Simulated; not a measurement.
**ZrO2 under changes of volume**

One of the cells (12.869 Å³/atom); the others are scaled copies at fixed shape and fractional positions:

```xyz
6
Lattice="4.8677 0.0000 0.0000 0.0000 4.8677 0.0000 0.0000 0.0000 3.2588" Properties=species:S:1:pos:R:3 pbc="T T T"
Zr    2.4339    2.4339    1.6294
Zr    0.0000    0.0000    0.0000
O     1.4876    3.3801    0.0000
O     3.9214    3.9214    1.6294
O     0.9463    0.9463    1.6294
O     3.3801    1.4876    0.0000
```

Measurements of this composition are mostly on another form, of space group No. 14.

- Program: an electronic-structure code
- Functional: PBE
- Potentials or basis: all-electron LAPW, scalar-relativistic
- Cutoff: 343 eV (chosen from the basis error)
- Basis error allowed: 0.001 eV/atom
- k mesh: 6 × 6 × 8
- Occupations: fermi-dirac, width 0.05 eV
- Spin: no spin polarisation

```csv
volume (Å³/atom),energy over the lowest point (meV/atom),pressure (GPa),gap on the mesh (eV),largest force (eV/Å)
12.097,50.45,18.2,3.83,0.183
12.355,25.81,12.6,3.76,0.115
12.612,9.74,7.5,3.69,0.052
12.869,1.39,3.0,3.62,0.008
13.127,0.00,-1.2,3.55,0.063
13.384,4.90,-4.9,3.48,0.114
13.641,?,?,?,?
```

What does the run at 13.641 Å³/atom give?

Energy over the lowest point 15.46 meV/atom; pressure -8.2 GPa; gap on the mesh 3.40 eV; largest force 0.162 eV/Å.

Worked out: A Birch-Murnaghan fit of order 3 (a polynomial in V^(-2/3)) to the other rows has its minimum at 13.05 Å³/atom with B0 = V·E''(V) = 205 GPa and B' = 4.0 at fixed shape and positions, which overstates the stiffness. It gives 15.51 meV/atom at 13.641 Å³/atom, against the run's 15.46, and -dE/dV = -8.3 GPa, against -8.2. A straight line through the other rows of the gap, of slope -3.46 eV per unit of ln V, extrapolates to 3.42 eV, against the run's 3.40.

Energies are extrapolated to zero smearing.

A mesh can miss the band edges. Spin-orbit coupling on Zr is left out.

Timing: 7 timed runs behind this (PBE single point; inputs of 6 atoms) took 61 to 80 s of wall time each (median 75 s), on 4 threads of Intel Xeon at 2.5 GHz (Skylake/Cascade Lake). Launch command: `dft run input.yaml --threads 4 --pin off --max-ram 12288MiB --backend cpu --events-out ev --progress --plain --runs-dir out`. The hosts were shared, so the times are rough. The program was a development build.
